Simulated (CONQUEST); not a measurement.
MnSe:

```
Se Mn
1.0
     4.11536    0.00000    0.00000
     0.00000    4.11536    0.00000
     0.00000    0.00000    5.82000
Se Mn
2 2
Direct
  0.00000 0.50000 0.25000
  0.50000 0.00000 0.75000
  0.00000 0.00000 0.00000
  0.50000 0.50000 0.50000
```

| Item | Value |
| --- | --- |
| Program | CONQUEST 1.3 |
| Task | single point |
| Functional | PBEsol |
| Potentials or basis | PseudoDojo NC PBEsol, DZP, grid cutoff 150 Ha |
| k mesh | 7 × 7 × 5 |
| Occupations | fermi-dirac, width 0.05 eV |
| Spin | collinear spin, ferromagnetic start |
| Starting moments | [0.0, 0.0, 4.0, 4.0] μB |

On this cell: pressure 1.4 GPa; largest force zero by symmetry; net moment 9.82 μB per cell; site moments Se +0.09; Mn +4.82 μB; band gap on the k mesh none (metal or under the smearing width).

The same run follows on a disturbed copy (atoms moved at random, drawn with an rms of 0.05 Å):

```
Se Mn
1.0
     4.11536    0.00000    0.00000
     0.00000    4.11536    0.00000
     0.00000    0.00000    5.82000
Se Mn
2 2
Direct
  0.00557 0.48817 0.25228
  0.50557 0.98817 0.75228
  0.00887 0.99028 0.99250
  0.50887 0.49028 0.49250
```

Task: What changes?

Result: The energy (extrapolated to zero smearing) moves by +5.3 meV/atom; pressure 1.4 GPa; largest force 0.347 eV/Å; net moment 9.82 μB per cell; site moments Se +0.09; Mn +4.82 μB; band gap on the k mesh none (metal or under the smearing width).

Forces in eV/Å, atoms in the order of the input:
```
Se   0.093  0.039 -0.328
Se   0.093  0.039 -0.328
Mn  -0.097 -0.039  0.331
Mn  -0.097 -0.039  0.331
```

Caveats: the box holds several primitive cells, so bands are folded and the points are those of the box's own zone; moments can come out somewhat high in this basis; the basis of atomic orbitals isn't converged, which shifts pressures, moduli and gaps; semilocal functionals often make such compounds metallic where correlation or magnetic order opens a gap, which also shifts bond lengths; only a ferromagnetic start was run, and an antiferromagnetic order may lie lower in energy.

Timing: of two timed runs behind this (PBEsol single point), the shorter took 77 s of wall time and the longer 79 s, on one thread of AMD EPYC 9R45 (Zen 5). Launch command: `OMP_NUM_THREADS=1 Conquest`. The hosts were shared with other jobs, which can slow a run.
